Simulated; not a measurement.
Input and command of a calculation (plane waves; scalar-relativistic PAW potentials unless the input names others):

```yaml
crystal:
  lattice:
    - [0.0, 2.1013748, 2.1013748]
    - [2.1013748, 0.0, 2.1013748]
    - [2.1013748, 2.1013748, 0.0]
  atoms:
    - { symbol: W, position: [0.0, 0.0, 0.0] }
basis:
  ecutwfc: 420
  ecutrho_ratio: 2
kpoints:
  mp_grid: { grid: [18, 18, 18] }
hamiltonian:
  xc: pbe
scf:
  occupations: { method: gaussian, width: 0.1 }
  max_iter: 80
output:
  forces: true
  eigenvalues: true
  stress: true
```

```bash
dft run input.yaml --threads 1 --pin off --max-ram 1331MiB --backend cpu --events-out ev --progress --plain --runs-dir out
```

Abridged log:
```
Warning: basis.ecutrho_ratio = 2 (ecutrho = 840 eV) is below the records' recommended 1680 eV
Basis set: ecut = 420 eV, 339 PW (Γ), exchange–correlation on 32×32×32 points (8 copies of the dense FFT grid, shifted against one another)
Bands: 11, of which v1, the nominal top of the filled ones, is band 7 counted from 1 (6 counted from 0)
Symmetry: 48 space group operations
k-points: 195 of 5832
SCF iter   1: F=—  HF=-10384.147808 eV  |F-HF|=—  |Δ(HF+E_count)|=         —  Δρ=2.32e-3  dr2=6.32e-4  ethr=1.77e-3  ⟨swp⟩=5.0  Hψ=11535  notcnv=0
SCF iter   2: F=—  HF=-10384.147734 eV  |F-HF|=—  |Δ(HF+E_count)|=   7.36e-5  Δρ=1.45e-3  dr2=2.84e-4  ethr=4.51e-6  ⟨swp⟩=1.9  Hψ=4242  notcnv=0
SCF iter   3: F=—  HF=-10384.147724 eV  |F-HF|=—  |Δ(HF+E_count)|=   1.02e-5  Δρ=2.84e-4  dr2=1.21e-5  ethr=2.03e-6  ⟨swp⟩=2.6  Hψ=3133  notcnv=0
SCF iter   4: F=—  HF=-10384.147722 eV  |F-HF|=—  |Δ(HF+E_count)|=   2.38e-6  Δρ=5.62e-5  dr2=1.95e-7  ethr=8.68e-8  ⟨swp⟩=2.0  Hψ=3211  notcnv=0
SCF iter   5: F=-10384.147722 eV  HF=-10384.147722 eV  |F-HF|=8.48e-9  |Δ(HF+E_count)|=   1.33e-7  Δρ=1.34e-5  dr2=1.01e-8  ethr=1.39e-9  ⟨swp⟩=2.4  Hψ=2812  notcnv=0
SCF iter   6: F=-10384.147722 eV  HF=-10384.147722 eV  |F-HF|=2.33e-10  |Δ(HF+E_count)|=   6.55e-9  Δρ=1.95e-6  dr2=3.18e-10  ethr=7.18e-11  ⟨swp⟩=2.2  Hψ=7079  notcnv=0
SCF 1 converged in 6 iterations: F = -10384.147722 eV  dr2 = 3.18e-10
SCF converged after 6 iterations
Free energy (F): -10384.147722 eV
Harris-Foulkes:  -10384.147722 eV  (|F-HF|=2.33e-10)
Internal energy: -10384.140100 eV  (E = F + TS)
E sigma→0 (E₀):  -10384.143911 eV
Entropy (-TS):   -0.007621 eV (-7.621 meV/atom)
Fermi energy:    18.459365 eV
--- Forces (eV/Å), atoms counted from 1 ---
  atom   1  W      0.00000000     0.00000000     0.00000000
--- Stress (GPa, compression-positive) ---
      -26.780543       0.000000       0.000000
        0.000000     -26.780543       0.000000
        0.000000       0.000000     -26.780543
  P = ⅓ Tr σ = -26.7805 GPa (-267.805 kbar)
settings of this run that can trade accuracy for cost: basis.ecutrho_ratio < 4. Do not mix this run's numbers with those of runs without the same settings; the input reference describes each key
```

One setting here is unusual or wrong in general: a density cutoff too low for products of the waves, which reach up to 4 times the waves' cutoff (basis.ecutrho_ratio: not typed → 2). For this cell it did little harm to the result: the run converged in 6 SCF iterations (reference: 6) with an energy at zero smearing 0.23 meV/atom below the reference's, pressure -26.78 GPa, largest force 0.000 eV/Å, no gap on the mesh. A reference run from the same start on usual settings converged with pressure -26.77 GPa, largest force 0.000 eV/Å, no gap on the mesh.

Cost: of two timed runs behind this, the shorter took 2.6 s of wall time and the longer 3.4 s, on one thread (processor not recorded). For example: PBE single point, 2.6 s. The program was a development build.
